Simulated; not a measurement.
# Al2ZnS4, one structure, two calculations

Cell: a Materials Project structure (computed, not necessarily an observed phase), taken as it stands.

Space group Fd-3m:1 (No. 227); a = 10.0086 Å.

```csv
site,Wyckoff,site symmetry,x,y,z
Al,16c,.-3m,0.3750,0.3750,0.1250
Zn,8b,-43m,0.2500,0.2500,0.7500
S,32e,.3m,0.3844,0.6156,0.1156
```

One atom of each set is listed; the run and its k-mesh use a cell of 14 atoms with edges of 7.08, 7.08, 7.08 Å.

First run. Method: Kohn–Sham DFT, PBE, plane waves and PAW, scalar-relativistic, 420 eV cutoff, Γ-centred 5×5×5 k-points, Fermi–Dirac smearing 0.02 eV.

```csv
site,V_zz (10²¹ V/m²),η
Al,-0.20,0.00
S,3.10,0.00
```

Second run. The same atoms and settings, except that the cutoff is 300 eV.

Task: Given the first result, estimate the second.

Result: 

```csv
site,V_zz,η,change of V_zz
Al,-0.19,0.00,+0.01
S,3.12,0.00,+0.02
```

No V_zz moves by more than 0.03. In per cent, |V_zz| changes by +1 on S (all sites that start above 0.5). Sites without a gradient aren't listed.

Time and hardware: of two timed runs behind this (inputs of 14 atoms), the shorter took 3.9 s of wall time and the longer 6 s, on one thread of AMD EPYC 9R45 (Zen 5). The hosts were shared with other jobs. The program was a development build.
